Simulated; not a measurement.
# WO2: how well frozen cores do

Does the method matter for WO2? The same cell, functional and mesh are run with full-potential LAPW, frozen-core PAW and all-electron PAW on datasets made for the crystal.

Method: DFT PBE, scalar-relativistic.

**1. The system as given**

It takes space group P4_2/mnm (No. 136, tetragonal). Conventional cell: a = 4.860 Å, b = 4.860 Å, c = 2.770 Å, α = 90.00°, β = 90.00°, γ = 90.00°. W (site symmetry mmm) has 6 O at 1.95 to 2.06 Å as nearest neighbours. Around O (site symmetry m2m) lie 3 W at 1.95 to 2.06 Å.

Structure file:

```xyz
6
Lattice="4.8600 0.0000 0.0000 0.0000 4.8600 0.0000 0.0000 0.0000 2.7700" Properties=species:S:1:pos:R:3 pbc="T T T"
W     0.0000    0.0000    0.0000
W     2.4300    2.4300    1.3850
O     1.4580    1.4580    0.0000
O     0.9720    3.8880    1.3850
O     3.4020    3.4020    0.0000
O     3.8880    0.9720    1.3850
```

The geometry is a database entry used as it stands. It may stem from high pressure or temperature, or be incomplete, so it serves as a test cell.

Atoms are numbered in the order of the input: W1, W2, O3, O4, O5, O6.

**2. Full-potential LAPW**

Contents of input.yaml:

```yaml
crystal:
  lattice:
    - [4.86, 0.0, 0.0]
    - [0.0, 4.86, 0.0]
    - [0.0, 0.0, 2.77]
  atoms:
    - { symbol: W, position: [0.0, 0.0, 0.0] }
    - { symbol: W, position: [0.5, 0.5, 0.5] }
    - { symbol: O, position: [0.3, 0.3, 0.0] }
    - { symbol: O, position: [0.2, 0.8, 0.5] }
    - { symbol: O, position: [0.7, 0.7, 0.0] }
    - { symbol: O, position: [0.8, 0.2, 0.5] }
kpoints:
  mp_grid: { grid: [6, 6, 11] }
  band_path:
    path:
      - [0.0, 0.0, 0.0]
      - [0.0, 0.5, 0.0]
      - [0.5, 0.5, 0.0]
      - [0.0, 0.0, 0.0]
      - [0.0, 0.0, 0.5]
      - [0.0, 0.5, 0.5]
      - [0.5, 0.5, 0.5]
      - [0.0, 0.0, 0.5]
      - [0.0, 0.5, 0.0]
    npoints: 8
scf:
  occupations: { method: fermi_dirac, width: 0.08 }
hamiltonian:
  xc: pbe
  pseudopotentials: { kind: all_electron, lapw: { basis_error: 0.001 } }
output:
  forces: true
  stress: true
  eigenvalues: true
  populations: true
  dos: { projected: true, de: 0.2, e_range: [-14, 8] }
```

What it wrote:

```text
W: projections on atomic orbitals take those of the free atom 1s2 2s2 2p6 3s2 3p6 3d10 4s2 4p6 4d10 4f14 5s2 5p6 5d4 6s2, of charge +0.00 (hamiltonian.pseudopotentials.projection_atoms)
O: projections on atomic orbitals take those of the free atom 1s2 2s2 2p4, of charge +0.00 (hamiltonian.pseudopotentials.projection_atoms)
LAPW: plane waves up to 11.297 Å⁻¹, error target 1.0e-3 eV per atom; small_component_spin mean_spin; O in spheres of 0.832 Å, 8 of its electrons in bands, Dirac shells []; W in spheres of 1.120 Å, 46 of its electrons in bands, Dirac shells []
Engine: dft
Pseudopotentials: kind: all_electron
Pseudopotential: W, LAPW, valence charge 46, Koelling and Harmon's equation, gaussian nucleus
Pseudopotential: O, LAPW, valence charge 8, Koelling and Harmon's equation, gaussian nucleus
Functional definition: PBE
  parameter kappa = 0.804
  parameter beta = 0.06672455060314922
  exchange = pbe_x(kappa = kappa, mu = beta*pi^2/3)
  correlation = pbe_c(beta = beta)
Crystal: 6 atoms, lattice volume = 65.426 Å³
Basis set: ecut = 486.23906978164365 eV, 1569 PW (Γ), exchange–correlation at level 2
Bands: 75, of which v1, the nominal top of the filled ones, is band 62 counted from 1 (61 counted from 0)
Symmetry: 16 space group operations
Space group: P42/mnm (ITA 136), of the structure as read, at distance tolerance 4.0e-5 Å
k-points: 60 of 396
Non-local potential: W, projectors of the file, none
Non-local potential: O, projectors of the file, none
Initial density: superposition of atomic densities (chi_scale 0.1, normalization cell, long waves kept (reshape's long-wave potential 0.00 eV rms))
Initial wavefunctions: plane waves of lowest kinetic energy (no species holds an atomic orbital)
Functional: x = pbe(κ = 0.804, μ = 0.2195149727645171), c = pbe(β = 0.06672455060314922)
iter 1 solved again at ethr=1.09e-2 eV; its pass at ethr=1.00e-1 eV (dr2=1.35e1 eV) is discarded
SCF iter   1: F=—  HF=-886603.672246 eV  |F-HF|=—  |Δ(HF+E_count)|=         —  Δρ=1.43e-1  dr2=1.35e1  ethr=1.09e-2  ⟨swp⟩=2.0  Hψ=28525  notcnv=0
preconditioner: auto → LDOS  [metal: Δε(μ)=0.018 eV  Ē_g=27.182 eV  σ=0.080 eV  W_gap=0.06  n_scr=38 (ndim 8)  ℏωp=40.0 eV  f_vac=0.116  D(μ)=2.60/eV (n_scr^D=22)  β→1.0]
SCF iter   2: F=—  HF=-886600.125373 eV  |F-HF|=—  |Δ(HF+E_count)|=    3.55e0  Δρ=7.62e-2  dr2=2.76e0  ethr=1.09e-2  ⟨swp⟩=3.0  Hψ=13671  notcnv=0
iter 3 solved again at ethr=1.80e-4 eV; its pass at ethr=2.22e-3 eV (dr2=2.23e-1 eV) is discarded
SCF iter   3: F=—  HF=-886598.185580 eV  |F-HF|=—  |Δ(HF+E_count)|=    1.94e0  Δρ=1.73e-2  dr2=2.23e-1  ethr=1.80e-4  ⟨swp⟩=2.0  Hψ=23853  notcnv=0
SCF iter   4: F=—  HF=-886598.153797 eV  |F-HF|=—  |Δ(HF+E_count)|=         —  Δρ=2.86e-3  dr2=3.43e-3  ethr=1.80e-4  ⟨swp⟩=2.0  Hψ=14095  notcnv=0
the basis was enlarged: its passes take 1.1 MiB over the memory plan, 2 of 2 planned eigensolver slots
SCF iter   5: F=—  HF=-886598.120354 eV  |F-HF|=—  |Δ(HF+E_count)|=   3.34e-2  Δρ=1.78e-3  dr2=1.16e-3  ethr=2.76e-6  ⟨swp⟩=3.0  Hψ=14207  notcnv=0
SCF iter   6: F=—  HF=-886598.120523 eV  |F-HF|=—  |Δ(HF+E_count)|=   1.69e-4  Δρ=5.46e-4  dr2=1.33e-4  ethr=9.32e-7  ⟨swp⟩=2.4  Hψ=13453  notcnv=0
SCF iter   7: F=—  HF=-886598.120582 eV  |F-HF|=—  |Δ(HF+E_count)|=   6.00e-5  Δρ=8.93e-5  dr2=3.83e-6  ethr=1.07e-7  ⟨swp⟩=3.0  Hψ=13894  notcnv=0
SCF iter   8: F=-886598.120586 eV  HF=-886598.120586 eV  |F-HF|=2.95e-8  |Δ(HF+E_count)|=   3.69e-6  Δρ=1.23e-5  dr2=6.46e-8  ethr=3.09e-9  ⟨swp⟩=3.0  Hψ=14306  notcnv=0
SCF 1 converged in 8 iterations: F = -886598.120586 eV  dr2 = 6.46e-8
NSCF: frozen V_eff on 65 k-points
SCF converged after 8 iterations
Free energy (F): -886598.120586 eV
Harris-Foulkes:  -886598.120586 eV  (|F-HF|=2.95e-8)
Internal energy: -886598.062225 eV  (E = F + TS)
E sigma→0 (E₀):  -886598.091406 eV
Entropy (-TS):   -0.058361 eV (-9.727 meV/atom)
Fermi energy:    18.516613 eV
--- Per-component energies (eV) ---
  E_band       = -15712.683697
  E_kinetic    = 991972.275323
  E_xc         = -18599.973578
  E_electrostatic = -1859970.363970  (all electrons and nuclei)
  E_smearing   = -0.058361  (= −TS)
  E_closure    = 0.000000  (closes the sum)
  E_atoms      = -886545.191259  (free atoms, spherical and without spin; not in F)
  Σ components = -886598.120586   (vs F -886598.120586, Δ=0.00e0)
  Basis errors (estimates in eV, not in F): energy 4.7e-4 per atom: plane waves 4.2e-4 (2.6e-4 summed), levels above the bands 1.3e-57, relativity 1.0e-7, radial functions 4.3e-5, core shells 3.1e-10; eigenvalues (radial functions only) 1.6e-5; not estimated: angular momenta, meshes, grids; target (lapw.basis_error) 1.0e-3; muffin-tin radii O 0.832 Å, W 1.120 Å
--- Forces (eV/Å), atoms counted from 1 ---
  atom   1  W      0.00000000    -0.00000000     0.00000000
  atom   2  W      0.00000000     0.00000000     0.00000000
  atom   3  O     -2.56088834    -2.56088834     0.00000000
  atom   4  O      2.56088834    -2.56088834     0.00000000
  atom   5  O      2.56088834     2.56088834     0.00000000
  atom   6  O     -2.56088834     2.56088834     0.00000000
  max |Σ_I F_I| component: 1.33e-15 eV/Å
--- Stress (GPa, compression-positive) ---
       18.026705       0.000000       0.000000
        0.000000      18.026705       0.000000
        0.000000       0.000000      26.277094
  P = ⅓ Tr σ = 20.7768 GPa (207.768 kbar)
--- Band table (eV; the first three rows and the last of 60) ---
  k-point 0: bands = ["-547.0345", "-547.0345", "-489.4609", "-489.4609", "-489.4609", "-489.4609", "-401.1032", "-401.1032", "-401.0617", "-401.0617", "-401.0084", "-401.0084", "-216.1802", "-216.1802", "-216.1462", "-216.1462", "-216.1188", "-216.1188", "-216.1054", "-216.1054", "-216.0527", "-216.0527", "-57.1590", "-57.1546", "-21.6138", "-21.6138", "-21.4686", "-21.4686", "-21.2164", "-21.1925", "-11.3845", "-11.3845", "-11.3600", "-11.3600", "-11.3593", "-11.3558", "-11.3081", "-11.3074", "-11.2626", "-11.2617", "-11.2576", "-11.2576", "-11.2533", "-11.2533", "-3.7174", "-2.7580", "-1.4815", "-1.4815", "7.9597", "8.4135", "9.4827", "10.9601", "10.9601", "12.0703", "12.0703", "13.5596", "13.9472", "13.9472", "14.2697", "14.3498", "16.2697", "16.3699", "18.4196", "19.0728", "19.0728", "21.4496", "21.6867", "21.8578", "24.7969", "24.7969", "25.6227", "26.4196", "26.4196", "29.2123", "29.8247"]
  k-point 1: bands = ["-547.0345", "-547.0345", "-489.4609", "-489.4609", "-489.4609", "-489.4609", "-401.1032", "-401.1032", "-401.0617", "-401.0617", "-401.0084", "-401.0084", "-216.1802", "-216.1802", "-216.1462", "-216.1462", "-216.1188", "-216.1188", "-216.1054", "-216.1054", "-216.0527", "-216.0527", "-57.1543", "-57.1500", "-21.6002", "-21.6002", "-21.4580", "-21.4580", "-21.3019", "-21.2797", "-11.3832", "-11.3832", "-11.3614", "-11.3581", "-11.3577", "-11.3577", "-11.3087", "-11.3080", "-11.2653", "-11.2645", "-11.2571", "-11.2571", "-11.2526", "-11.2526", "-3.5810", "-2.6494", "-1.5654", "-1.5654", "8.1823", "8.5962", "9.5998", "10.6462", "10.6462", "12.4197", "12.4197", "13.0728", "13.7502", "13.8009", "13.8009", "14.3788", "16.6030", "16.7386", "18.3019", "18.9714", "18.9714", "21.6933", "21.7115", "22.0282", "24.6399", "24.6399", "25.6228", "27.0643", "27.0643", "29.2845", "29.8643"]
  k-point 2: bands = ["-547.0345", "-547.0345", "-489.4609", "-489.4609", "-489.4609", "-489.4609", "-401.1032", "-401.1032", "-401.0617", "-401.0617", "-401.0084", "-401.0084", "-216.1802", "-216.1802", "-216.1462", "-216.1462", "-216.1188", "-216.1188", "-216.1054", "-216.1054", "-216.0527", "-216.0527", "-57.1416", "-57.1379", "-21.5652", "-21.5652", "-21.5261", "-21.5081", "-21.4278", "-21.4278", "-11.3796", "-11.3796", "-11.3665", "-11.3640", "-11.3513", "-11.3513", "-11.3102", "-11.3096", "-11.2722", "-11.2716", "-11.2558", "-11.2558", "-11.2503", "-11.2503", "-3.2106", "-2.3658", "-1.7911", "-1.7911", "8.7941", "9.0842", "9.9461", "10.2500", "10.2500", "12.0500", "12.6912", "12.8775", "12.8775", "13.3723", "13.3723", "14.4143", "17.3369", "17.5790", "18.0176", "18.8549", "18.8549", "21.2905", "22.2688", "22.7833", "24.5377", "24.5377", "25.6571", "28.4477", "28.4477", "29.5025", "29.8255"]
  k-point 59: bands = ["-547.0345", "-547.0345", "-489.4609", "-489.4609", "-489.4609", "-489.4609", "-401.1032", "-401.1032", "-401.0617", "-401.0617", "-401.0084", "-401.0084", "-216.1802", "-216.1802", "-216.1462", "-216.1462", "-216.1188", "-216.1188", "-216.1054", "-216.1054", "-216.0527", "-216.0527", "-57.0994", "-57.0994", "-22.2004", "-22.2004", "-21.4680", "-21.4680", "-21.3117", "-21.3117", "-11.3807", "-11.3807", "-11.3682", "-11.3682", "-11.3310", "-11.3310", "-11.3147", "-11.3147", "-11.2931", "-11.2931", "-11.2512", "-11.2512", "-11.2401", "-11.2401", "-2.5715", "-2.5715", "-1.6475", "-1.6475", "9.7320", "9.7320", "9.9486", "9.9486", "10.9854", "10.9854", "11.1162", "11.1162", "13.3479", "13.3479", "13.8878", "13.8878", "18.3188", "18.3188", "18.5380", "18.5380", "21.3508", "21.3508", "23.5560", "23.5560", "25.1038", "25.1038", "26.9154", "26.9154", "27.3018", "27.3018", "29.9259"]
--- Löwdin populations: 6 sites ---
  site symbol       q [e]
     0      W     72.6599
     1      W     72.6599
     2      O      8.6167
     3      O      8.6167
     4      O      8.6167
     5      O      8.6167
  spilling = 0.001184 (of n_electrons = 180.000000)
```

It took 2.2 min on 2 threads, shared host.

This run gives: pressure 20.78 GPa; no gap; largest force 3.622 eV/Å.

Levels at the path's labelled points, in eV from the Fermi level:

| point | band 59 | band 60 | band 61 | band 62 | band 63 | band 64 | band 65 |
| --- | --- | --- | --- | --- | --- | --- | --- |
| Γ | -4.25 | -4.17 | -2.25 | -2.15 | -0.10 | 0.56 | 0.56 |
| X | -4.66 | -4.66 | -1.25 | -1.25 | 1.13 | 1.13 | 1.61 |
| M | -4.58 | -4.58 | -2.26 | -2.26 | 0.58 | 0.58 | 1.96 |
| Γ | -4.25 | -4.17 | -2.25 | -2.15 | -0.10 | 0.56 | 0.56 |
| Z | -5.23 | -5.23 | 0.18 | 0.18 | 0.52 | 0.52 | 3.00 |
| R | -4.87 | -4.87 | -1.52 | -1.52 | 1.26 | 1.26 | 2.98 |
| A | -4.62 | -4.62 | -0.26 | -0.26 | 0.02 | 0.02 | 3.08 |
| Z | -5.23 | -5.23 | 0.18 | 0.18 | 0.52 | 0.52 | 3.00 |
| X | -4.66 | -4.66 | -1.25 | -1.25 | 1.13 | 1.13 | 1.61 |

States per cell, counted by energy window (eV from the Fermi level, on a grid of 0.20 eV):

| from | to | total | O 2p | W 5d |
| --- | --- | --- | --- | --- |
| -10 | -9 | 2.28 | 1.44 | 0.65 |
| -9 | -8 | 4.99 | 3.38 | 1.37 |
| -8 | -7 | 3.55 | 2.57 | 0.81 |
| -7 | -6 | 4.30 | 3.43 | 0.68 |
| -6 | -5 | 5.34 | 4.60 | 0.59 |
| -5 | -4 | 3.37 | 3.12 | 0.20 |
| -4 | -3 | 0.00 | 0.00 | 0.00 |
| -3 | -2 | 0.01 | 0.00 | 0.01 |
| -2 | -1 | 1.21 | 0.21 | 0.96 |
| -1 | 0 | 2.59 | 0.45 | 2.08 |
| 0 | 1 | 3.53 | 0.64 | 2.80 |
| 1 | 2 | 2.87 | 0.68 | 2.08 |
| 2 | 3 | 1.56 | 0.31 | 1.18 |
| 3 | 4 | 0.94 | 0.11 | 0.59 |
| 4 | 5 | 3.14 | 0.48 | 1.73 |

(Part 1 of 2 ends here.)
